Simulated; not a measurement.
# A run on Zr3Si2 that went wrong

Someone meant to compute Zr3Si2 with PBE, plane waves and PAW and wrote this input.

```yaml
crystal:
  lattice:
    - [7.10277134, 0.0, 0.0]
    - [0.0, 7.10277134, 0.0]
    - [0.0, 0.0, 3.71373656]
  atoms:
    - { symbol: Zr, position: [0.17407467, 0.67407467, 0.5] }
    - { symbol: Zr, position: [0.82592533, 0.32592533, 0.5] }
    - { symbol: Zr, position: [0.32592533, 0.17407467, 0.5] }
    - { symbol: Zr, position: [0.67407467, 0.82592533, 0.5] }
    - { symbol: Zr, position: [0.0, 0.0, 0.0] }
    - { symbol: Zr, position: [0.5, 0.5, 0.0] }
    - { symbol: Si, position: [0.62185435, 0.12185435, 0.0] }
    - { symbol: Si, position: [0.37814565, 0.87814565, 0.0] }
    - { symbol: Si, position: [0.87814565, 0.62185435, 0.0] }
    - { symbol: Si, position: [0.12185435, 0.37814565, 0.0] }
basis:
  ecutwfc: 420
kpoints:
  mp_grid: { grid: [6, 6, 10] }
hamiltonian:
  xc: pbe
scf:
  occupations: { method: gaussian, width: 0.1 }
output:
  forces: true
  stress: true
  eigenvalues: true
  force: true
```

Command:

```bash
dft run input.yaml --threads 2 --pin off --max-ram 5120MiB --backend cpu --events-out ev --progress --plain --runs-dir out
```

The program printed:

```text
Error: YAML parse error: error: line 29 column 3: unknown field `force`, expected one of write_density, write_potential, write_potential_components, volumetric_format, write_bands, fatbands, populations, hubbard, elf, band_densities, bader, dos, optics, efg, charged_corrections, wannier …
  --> <input>:29:3
   |
27 |   stress: true
28 |   eigenvalues: true
29 |   force: true
   |   ^ unknown field `force`, expected one of write_density, write_potential, write_potential_components, volumetric_format, write_bands, fatbands, populations, hubbard, elf, band_densities, bader, dos, optics, efg, charged_corrections, wannier, polarization, topological_invariants, transmission …
30 | checkpoint: { write: ck, compress: false, write_wavefunctions: fals…
   |
```

Question: What is the cause?
A. Starting moments far too small
B. An SCF threshold too tight for the iterations allowed
C. A smearing wider than the gap allows
D. Two atoms' positions swapped
E. A key that the program doesn't know

Answer: E. The parser takes only the keys that it knows. The cure is the key removed, its setting being given under the right name.

The change to the input:

```diff
 output:
-  force: true
```

With the mended input the run converges and gives a pressure of 0.12 GPa, a largest force of 0.079 eV/Å, no gap.

Time of the mended run: 69 s on 2 threads of AMD EPYC (Zen 3) (shared host), peak memory 0.76 GiB.